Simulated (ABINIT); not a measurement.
# ScF3 (Pm-3m) in ABINIT: notebook, part 3 of 3

ABINIT 10.8.3 (patched build). The steps go on from the part before.

## 4. Single point, PBE

Input file run.abi:

```
# Pseudopotentials
pp_dirpath "./"
pseudos "Sc.GGA_PBE-JTH.xml, F.GGA_PBE-JTH.xml"

# Structure
acell 7.5824315888 7.5824315888 7.5824315888
rprim
     1.0000000000     0.0000000000     0.0000000000
     0.0000000000     1.0000000000     0.0000000000
     0.0000000000     0.0000000000     1.0000000000
ntypat 2
znucl 21 9
natom 4
typat 1 2 2 2
xred
     0.0000000000     0.0000000000     0.0000000000
     0.0000000000     0.0000000000     0.5000000000
     0.0000000000     0.5000000000     0.0000000000
     0.5000000000     0.0000000000     0.0000000000

# Plane-wave basis
ecut 23.0
pawecutdg 45.0

# k points
kptopt 1
ngkpt 9 9 9
nshiftk 1
shiftk 0.0 0.0 0.0

# Exchange and correlation
ixc 11

# Bands and occupations
nband 20
occopt 3
tsmear 0.00183747

# SCF cycle
nstep 100
tolvrs 1.0e-9

# Output
iomode 3
prtwf 0
prtden 0
prteig 0
prtebands 0
```

Potentials or basis: JTH PAW PBE v2.0.

Started as:

```
$ abinit run.abi > log 2>&1
```

run.abo:

```text
.Version 10.8.3 of ABINIT
 Symmetries : space group Pm -3 m (#221); Bravais cP (primitive cubic)
================================================================================
 Values of the parameters that define the memory need of the present run
     intxc =       0    ionmov =       0      iscf =      17    lmnmax =      18
     lnmax =       6     mgfft =      36  mpssoang =       3    mqgrid =    3001
     natom =       4  nloc_mem =       2    nspden =       1   nspinor =       1
    nsppol =       1      nsym =      48    n1xccc =       1    ntypat =       2
    occopt =       3   xclevel =       2
       mpw =        2317          nfft =       46656          nkpt =          35
 PAW method is used; the additional fine FFT grid is defined by:
   mgfftf=        48    nfftf =    110592
================================================================================
================================================================================

--------------------------------------------------------------------------------
------------- Echo of variables that govern the present computation ------------
--------------------------------------------------------------------------------
 -outvars: echo values of preprocessed input variables --------
            acell      7.5824315888E+00  7.5824315888E+00  7.5824315888E+00 Bohr
              amu      4.49559100E+01  1.89984032E+01
             ecut      2.30000000E+01 Hartree
              ixc          11
         kptrlatt        9    0    0      0    9    0      0    0    9
          kptrlen      6.82418843E+01
            natom           4
            nband          20
            ngfft          36      36      36
          ngfftdg          48      48      48
             nkpt          35
            nstep         100
             nsym          48
           ntypat           2
           occopt           3
        pawecutdg      4.50000000E+01 Hartree
         pawxcdev           0
           prtden           0
        prtebands           0
           prteig           0
            prtwf           0
          spgroup         221
           tolvrs      1.00000000E-09
           tsmear      1.83747000E-03 Hartree
            typat      1  2  2  2
           useylm           1
           xangst      0.0000000000E+00  0.0000000000E+00  0.0000000000E+00
                       0.0000000000E+00  0.0000000000E+00  2.0062249987E+00
                       0.0000000000E+00  2.0062249987E+00  0.0000000000E+00
                       2.0062249987E+00  0.0000000000E+00  0.0000000000E+00
            xcart      0.0000000000E+00  0.0000000000E+00  0.0000000000E+00
                       0.0000000000E+00  0.0000000000E+00  3.7912157944E+00
                       0.0000000000E+00  3.7912157944E+00  0.0000000000E+00
                       3.7912157944E+00  0.0000000000E+00  0.0000000000E+00
             xred      0.0000000000E+00  0.0000000000E+00  0.0000000000E+00
                       0.0000000000E+00  0.0000000000E+00  5.0000000000E-01
                       0.0000000000E+00  5.0000000000E-01  0.0000000000E+00
                       5.0000000000E-01  0.0000000000E+00  0.0000000000E+00
            znucl       21.00000    9.00000

================================================================================

 chkinp: Checking input parameters for consistency.

================================================================================
== DATASET  1 ==================================================================

--- !DatasetInfo
iteration_state: {dtset: 1, }
dimensions: {natom: 4, nkpt: 35, mband: 20, nsppol: 1, nspinor: 1, nspden: 1, mpw: 2317, }
cutoff_energies: {ecut:  23.0, pawecutdg:  45.0, }
[... 137 lines left out ...]
 Mean square residual over all n,k,spin=   58.365E-09; max=  38.139E-06
 reduced coordinates (array xred) for    4 atoms
       0.000000000000      0.000000000000      0.000000000000
       0.000000000000      0.000000000000      0.500000000000
       0.000000000000      0.500000000000      0.000000000000
       0.500000000000      0.000000000000      0.000000000000
 rms dE/dt=  0.0000E+00; max dE/dt=  0.0000E+00; dE/dt below (all hartree)
    1       0.000000000000      0.000000000000      0.000000000000
    2       0.000000000000      0.000000000000      0.000000000000
    3       0.000000000000      0.000000000000      0.000000000000
    4       0.000000000000      0.000000000000      0.000000000000

 cartesian coordinates (angstrom) at end:
    1      0.00000000000000     0.00000000000000     0.00000000000000
    2      0.00000000000000     0.00000000000000     2.00622499865095
    3      0.00000000000000     2.00622499865095     0.00000000000000
    4      2.00622499865095     0.00000000000000     0.00000000000000

 cartesian forces (hartree/bohr) at end:
    1     -0.00000000000000    -0.00000000000000    -0.00000000000000
    2     -0.00000000000000    -0.00000000000000    -0.00000000000000
    3     -0.00000000000000    -0.00000000000000    -0.00000000000000
    4     -0.00000000000000    -0.00000000000000    -0.00000000000000
 frms,max,avg= 0.0000000E+00 0.0000000E+00   0.000E+00  0.000E+00  0.000E+00 h/b

 cartesian forces (eV/Angstrom) at end:
    1     -0.00000000000000    -0.00000000000000    -0.00000000000000
    2     -0.00000000000000    -0.00000000000000    -0.00000000000000
    3     -0.00000000000000    -0.00000000000000    -0.00000000000000
    4     -0.00000000000000    -0.00000000000000    -0.00000000000000
 frms,max,avg= 0.0000000E+00 0.0000000E+00   0.000E+00  0.000E+00  0.000E+00 e/A
 length scales=  7.582431588800  7.582431588800  7.582431588800 bohr
              =  4.012449997302  4.012449997302  4.012449997302 angstroms
 Fermi (or HOMO) energy (hartree) =   0.08910   Average Vxc (hartree)=  -0.29417
 Eigenvalues (hartree) for nkpt=  35  k points:
 kpt#   1, nband= 20, wtk=  0.00137, kpt=  0.0000  0.0000  0.0000 (reduced coord)
  -1.77289   -0.98884   -0.98884   -0.98884   -0.82205   -0.81231   -0.81231   -0.14757
  -0.14757   -0.14757   -0.10599   -0.10599   -0.10599   -0.10417   -0.10417   -0.10417
   0.14818    0.14818    0.14818    0.20805
      occupation numbers for kpt#   1
   2.00000    2.00000    2.00000    2.00000    2.00000    2.00000    2.00000    2.00000
   2.00000    2.00000    2.00000    2.00000    2.00000    2.00000    2.00000    2.00000
   0.00000    0.00000    0.00000    0.00000
 prteigrs : prtvol=0 or 1, do not print more k-points.

--- !EnergyTerms
iteration_state     : {dtset: 1, }
comment             : Components of total free energy in Hartree
kinetic             :  3.55001560752328E+01
hartree             :  4.73208677735455E+01
xc                  : -1.34744215947824E+01
Ewald energy        : -6.43578361523674E+01
psp_core            :  2.40994860977526E+00
local_psp           : -1.37752311305166E+02
PAW spherical_terms :  9.82576349538411E+00
internal            : -1.20527833098378E+02
'-kT*entropy'       :  2.50654693209416E-15
total_energy        : -1.20527833098378E+02
total_energy_eV     : -3.27972941983110E+03
...

--- !EnergyTermsDC
iteration_state     : {dtset: 1, }
comment             : '"Double-counting" decomposition of free energy'
band_energy         : -1.67646087503451E+01
Ewald energy        : -6.43578361523674E+01
psp_core            :  2.40994860977526E+00
xc_dc               : -4.35001034756980E+01
PAW spherical_terms :  1.68475125061803E+00
internal            : -1.20527848518017E+02
'-kT*entropy'       :  2.50654693209416E-15
total_energy_dc     : -1.20527848518017E+02
total_energy_dc_eV  : -3.27972983942085E+03
...

--- !EnergyTermsWithPAWCore
iteration_state     : {dtset: 1, }
comment             : 'Components of total free energy, including PAW core contributions'
Total energy        : -1.06423450824568E+03
Total energy DC     : -1.06423452366532E+03
Total energy (eV)   : -2.89592962601750E+04
Total energy DC (eV): -2.89592966797647E+04
...

 Cartesian components of stress tensor (hartree/bohr^3)
  sigma(1 1)= -1.27924933E-04  sigma(3 2)=  0.00000000E+00
  sigma(2 2)= -1.27924933E-04  sigma(3 1)=  0.00000000E+00
  sigma(3 3)= -1.27924933E-04  sigma(2 1)=  0.00000000E+00

-Cartesian components of stress tensor (GPa)         [Pressure=  3.7637E+00 GPa]
- sigma(1 1)= -3.76368146E+00  sigma(3 2)=  0.00000000E+00
- sigma(2 2)= -3.76368146E+00  sigma(3 1)=  0.00000000E+00
- sigma(3 3)= -3.76368146E+00  sigma(2 1)=  0.00000000E+00

== END DATASET(S) ==============================================================
================================================================================

 -outvars: echo values of variables after computation  --------
            acell      7.5824315888E+00  7.5824315888E+00  7.5824315888E+00 Bohr
           etotal     -1.2052784852E+02
            fcart     -0.0000000000E+00 -0.0000000000E+00 -0.0000000000E+00
                      -0.0000000000E+00 -0.0000000000E+00 -0.0000000000E+00
                      -0.0000000000E+00 -0.0000000000E+00 -0.0000000000E+00
                      -0.0000000000E+00 -0.0000000000E+00 -0.0000000000E+00
           strten     -1.2792493283E-04 -1.2792493283E-04 -1.2792493283E-04
                       0.0000000000E+00  0.0000000000E+00  0.0000000000E+00
           xangst      0.0000000000E+00  0.0000000000E+00  0.0000000000E+00
                       0.0000000000E+00  0.0000000000E+00  2.0062249987E+00
                       0.0000000000E+00  2.0062249987E+00  0.0000000000E+00
                       2.0062249987E+00  0.0000000000E+00  0.0000000000E+00
             xred      0.0000000000E+00  0.0000000000E+00  0.0000000000E+00
                       0.0000000000E+00  0.0000000000E+00  5.0000000000E-01
                       0.0000000000E+00  5.0000000000E-01  0.0000000000E+00
                       5.0000000000E-01  0.0000000000E+00  0.0000000000E+00
 Calculation completed.
```

What came out:

```
Free energy            : -3279.7298 eV
Pressure               : 3.8 GPa
Band gap on the k mesh : 6.36 eV, indirect (least direct gap 6.87 eV)
```

Levels at points of the mesh, in eV from the valence-band top:
| k point | band 12 | band 13 | band 14 | band 15 | band 16 | band 17 | band 18 | band 19 | band 20 |
| --- | --- | --- | --- | --- | --- | --- | --- | --- | --- |
| (0.00, 0.00, 0.00) | -0.56 | -0.56 | -0.51 | -0.51 | -0.51 | 6.36 | 6.36 | 6.36 | 7.99 |

Caveat: an odd mesh through Γ misses points on the zone boundary, where band edges often lie; the atomic spheres overlap.

## 5. Summary

```tsv
level	potentials or basis	k mesh	gap on the mesh (eV)	pressure (GPa)
PBE	JTH PAW PBE v2.0	4 × 4 × 4	6.34	3.8
LDA	JTH PAW LDA v2.0	6 × 6 × 6	6.21	-2.9
PBE	JTH PAW PBE v2.0	9 × 9 × 9	6.36	3.8
```

Alike in all rows: task single point; no spin polarisation; cell as given; cutoff (eV) 626; smearing fermi-dirac 0.05 eV.

Caveats: the atomic spheres overlap; an odd mesh through Γ misses points on the zone boundary, where band edges often lie (some runs).

Absolute energies hang on the potentials; compare differences alone.
